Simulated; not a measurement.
LiHg:

```xyz
2
Lattice="3.2870 0.0000 0.0000 0.0000 3.2870 0.0000 0.0000 0.0000 3.2870" Properties=species:S:1:pos:R:3 pbc="T T T"
Hg    1.6435    1.6435    1.6435
Li    0.0000    0.0000    0.0000
```

| Item | Value |
| --- | --- |
| Program | unnamed code |
| Task | relaxation of cell and atoms |
| Functional | PBE |
| Potentials or basis | all-electron LAPW, scalar-relativistic |
| Basis error allowed | 0.001 eV/atom |
| k mesh | 8 × 8 × 8 |
| Occupations | fermi-dirac, width 0.05 eV |
| Spin | no spin polarisation |

At the start: volume 17.76 Å³/atom.

**Question.** How do energy, volume and symmetry change on relaxing?

**Answer.** Over 4 steps the energy falls by 6.6 meV/atom and the volume is 18.85 Å³/atom (+6.2 %); space group Pm-3m (No. 221, to 0.05 Å).

Step by step:
```csv
step,energy change (eV),largest force (eV/Å),volume (Å³)
1,0.0000,0.0000,35.51
2,-0.0126,0.0000,38.17
3,-0.0132,0.0000,37.70
4,-0.0132,0.0000,37.70
```

Final structure:
```
Hg Li
1.0
     3.35309    0.00000    0.00000
     0.00000    3.35309    0.00000
     0.00000    0.00000    3.35309
Hg Li
1 1
Direct
  0.50000 0.50000 0.50000
  0.00000 0.00000 0.00000
```

The PBE cell relaxation behind this (2 atoms in its input) took 14 s of wall time on one thread of Arm Neoverse V2, with a peak memory of 0.27 GiB. Command: `dft run input.yaml --threads 1 --pin off --max-ram 3072MiB --backend cpu --events-out ev --progress --plain --runs-dir out`. The host was shared, and the program was a development build.
